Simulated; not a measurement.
# Sn3P4 (C2): reference runs, part 2 of 2

The steps go on from the part before.

### 4 Single point, PBE, 25.44 Å³/atom (volume scaled by 0.94)

input.yaml reads:

```yaml
crystal:
  lattice:
    - [3.446417072, -2.5060310606, 0.0]
    - [3.446417072, 2.5060310606, 0.0]
    - [-2.7095263604, 0.0, 10.3076820943]
  atoms:
    - { symbol: Sn, position: [0.800827, 0.787251, 0.371947] }
    - { symbol: Sn, position: [0.212749, 0.199173, 0.628053] }
    - { symbol: Sn, position: [0.048302, 0.951698, 0.0] }
    - { symbol: P, position: [0.477547, 0.962492, 0.854437] }
    - { symbol: P, position: [0.605615, 0.598048, 0.689098] }
    - { symbol: P, position: [0.401952, 0.394385, 0.310902] }
    - { symbol: P, position: [0.037508, 0.522453, 0.145563] }
hamiltonian:
  xc: pbe
  pseudopotentials: { kind: paw }
kpoints:
  mp_grid: { grid: [7, 7, 3] }
scf:
  occupations: { method: fermi_dirac, width: 0.05 }
output:
  forces: true
  stress: true
  eigenvalues: true
  write_density: true
  write_potential: true
  elf: true
  volumetric_format: npy
```

The run is started by

```sh
$ dft run input.yaml --threads 4 --pin off --max-ram 10240MiB --backend cpu --events-out ev --progress --plain --runs-dir out
```

Run time: 12 s. Hardware: 4 threads of Arm Neoverse V1, shared host; peak memory 0.58 GiB.

The run converged. Its results:

| Item | Value |
| --- | --- |
| Free energy | -21094.1429 eV |
| Pressure | 3.6 GPa |
| Largest force | 0.537 eV/Å |
| Band gap on the k mesh | none (metal or under the smearing width) |

### 5 Single point, PBE, 25.98 Å³/atom (volume scaled by 0.96)

Changes to input.yaml since step 4:

```diff
@@ -2,5 +2,5 @@
   lattice:
-    - [3.446417072, -2.5060310606, 0.0]
-    - [3.446417072, 2.5060310606, 0.0]
-    - [-2.7095263604, 0.0, 10.3076820943]
+    - [3.4706884144, -2.5236797481, 0.0]
+    - [3.4706884144, 2.5236797481, 0.0]
+    - [-2.7286081607, 0.0, 10.3802737966]
   atoms:
```

The run is started by

```sh
$ dft run input.yaml --threads 4 --pin off --max-ram 10240MiB --backend cpu --events-out ev --progress --plain --runs-dir out
```

Wall time 12 s (4 threads of Arm Neoverse V1, shared host); peak memory 0.58 GiB.

The run converged. Its results:

```yaml
Free_energy: -21094.2118 eV
Pressure: 2.3 GPa
Largest_force: 0.372 eV/Å
Band_gap_on_the_k_mesh: none (metal or under the smearing width)
```

### 6 Single point, PBE, 26.52 Å³/atom (volume scaled by 0.98)

Changes to input.yaml since step 5:

```diff
@@ -2,5 +2,5 @@
   lattice:
-    - [3.4706884144, -2.5236797481, 0.0]
-    - [3.4706884144, 2.5236797481, 0.0]
-    - [-2.7286081607, 0.0, 10.3802737966]
+    - [3.494624953, -2.541084986, 0.0]
+    - [3.494624953, 2.541084986, 0.0]
+    - [-2.7474267427, 0.0, 10.451864154]
   atoms:
```

Potentials or basis: built-in PAW.

The run is started by

```sh
$ dft run input.yaml --threads 4 --pin off --max-ram 10240MiB --backend cpu --events-out ev --progress --plain --runs-dir out
```

It took 12 s on 4 threads of Arm Neoverse V1, shared host; peak memory 0.6 GiB.

It converged, with:

```
Free energy            : -21094.2521 eV
Pressure               : 1.1 GPa
Largest force          : 0.226 eV/Å
Band gap on the k mesh : none (metal or under the smearing width)
```

### 7 Single point, PBE, 27.06 Å³/atom

Changes to input.yaml since step 6:

```diff
@@ -2,5 +2,5 @@
   lattice:
-    - [3.494624953, -2.541084986, 0.0]
-    - [3.494624953, 2.541084986, 0.0]
-    - [-2.7474267427, 0.0, 10.451864154]
+    - [3.518238, -2.558255, 0.0]
+    - [3.518238, 2.558255, 0.0]
+    - [-2.765991, 0.0, 10.522487]
   atoms:
@@ -24,5 +24 @@
   eigenvalues: true
-  write_density: true
-  write_potential: true
-  elf: true
-  volumetric_format: npy
```

The run is started by

```sh
$ dft run input.yaml --threads 4 --pin off --max-ram 10240MiB --backend cpu --events-out ev --progress --plain --runs-dir out
```

Wall time 8 s (4 threads of Arm Neoverse V1, shared host); peak memory 0.59 GiB.

It converged, with:

```yaml
Free_energy: -21094.2667 eV
Pressure: 0.1 GPa
Largest_force: 0.134 eV/Å
Band_gap_on_the_k_mesh: none (metal or under the smearing width)
```

### 8 Single point, PBE, 27.60 Å³/atom (volume scaled by 1.02)

Changes to input.yaml since step 7:

```diff
@@ -2,5 +2,5 @@
   lattice:
-    - [3.518238, -2.558255, 0.0]
-    - [3.518238, 2.558255, 0.0]
-    - [-2.765991, 0.0, 10.522487]
+    - [3.5415382684, -2.5751975798, 0.0]
+    - [3.5415382684, 2.5751975798, 0.0]
+    - [-2.784309355, 0.0, 10.5921743753]
   atoms:
@@ -24 +24,5 @@
   eigenvalues: true
+  write_density: true
+  write_potential: true
+  elf: true
+  volumetric_format: npy
```

The run is started by

```sh
$ dft run input.yaml --threads 4 --pin off --max-ram 10240MiB --backend cpu --events-out ev --progress --plain --runs-dir out
```

Wall time 11 s (4 threads of Arm Neoverse V1, shared host); peak memory 0.61 GiB.

It converged, with:

```
Free energy            : -21094.2583 eV
Pressure               : -0.8 GPa
Largest force          : 0.174 eV/Å
Band gap on the k mesh : none (metal or under the smearing width)
```

### 9 Single point, PBE, 28.14 Å³/atom (volume scaled by 1.04)

Changes to input.yaml since step 8:

```diff
@@ -2,5 +2,5 @@
   lattice:
-    - [3.5415382684, -2.5751975798, 0.0]
-    - [3.5415382684, 2.5751975798, 0.0]
-    - [-2.784309355, 0.0, 10.5921743753]
+    - [3.5645359146, -2.5919201106, 0.0]
+    - [3.5645359146, 2.5919201106, 0.0]
+    - [-2.8023897925, 0.0, 10.6609566556]
   atoms:
@@ -24,5 +24 @@
   eigenvalues: true
-  write_density: true
-  write_potential: true
-  elf: true
-  volumetric_format: npy
```

Potentials or basis: built-in PAW.

The run is started by

```sh
$ dft run input.yaml --threads 4 --pin off --max-ram 10240MiB --backend cpu --events-out ev --progress --plain --runs-dir out
```

It took 8 s on 4 threads of Arm Neoverse V1, shared host; peak memory 0.6 GiB.

Results (log left out):

```yaml
Free_energy: -21094.2289 eV
Pressure: -1.7 GPa
Largest_force: 0.260 eV/Å
Band_gap_on_the_k_mesh: none (metal or under the smearing width)
```

### 10 Single point, PBE, 28.68 Å³/atom (volume scaled by 1.06)

Changes to input.yaml since step 9:

```diff
@@ -2,5 +2,5 @@
   lattice:
-    - [3.5645359146, -2.5919201106, 0.0]
-    - [3.5645359146, 2.5919201106, 0.0]
-    - [-2.8023897925, 0.0, 10.6609566556]
+    - [3.5872405771, -2.608429601, 0.0]
+    - [3.5872405771, 2.608429601, 0.0]
+    - [-2.8202398903, 0.0, 10.728862669]
   atoms:
```

The run is started by

```sh
$ dft run input.yaml --threads 4 --pin off --max-ram 10240MiB --backend cpu --events-out ev --progress --plain --runs-dir out
```

Run time: 8.2 s. Hardware: 4 threads of Arm Neoverse V1, shared host; peak memory 0.6 GiB.

The run converged. Its results:

| Item | Value |
| --- | --- |
| Free energy | -21094.1808 eV |
| Pressure | -2.4 GPa |
| Largest force | 0.366 eV/Å |
| Band gap on the k mesh | none (metal or under the smearing width) |

### 11 Equation of state, PBE

No new run: the results of the series are fitted here.

Results:

| Item | Value |
| --- | --- |
| Equilibrium volume | 27.12 Å³/atom |
| Bulk modulus at fixed shape and positions | 48 GPa |
| Pressure derivative of the bulk modulus | 4.2 |

Energy against volume, from the lowest point:
| volume (Å³/atom) | energy (meV/atom) |
| --- | --- |
| 25.436 | 17.69 |
| 25.977 | 7.85 |
| 26.518 | 2.09 |
| 27.059 | 0.00 |
| 27.601 | 1.21 |
| 28.142 | 5.40 |
| 28.683 | 12.28 |

Caveat: the cell was scaled at fixed shape and fractional positions, which overstates the stiffness of a crystal with free parameters, most of all of layers and chains.

### 12 Overview

```tsv
task	cell	gap on the mesh (eV)	pressure (GPa)	largest force (eV/Å)
single point	as given	none	0.1	0.13
single point	atoms moved at random, drawn with an rms of 0.05 Å	none	0.3	0.61
equation of state	as given	-	-	-
```

Alike in all rows: level PBE; potentials or basis built-in PAW; no spin polarisation; k mesh 7 × 7 × 3; cutoff (eV) 420; smearing fermi-dirac 0.05 eV.

Caveats: the cell was scaled at fixed shape and fractional positions, which overstates the stiffness of a crystal with free parameters, most of all of layers and chains (some runs).

Total energies depend on the potentials used, so only differences within one code and one set of settings carry meaning.
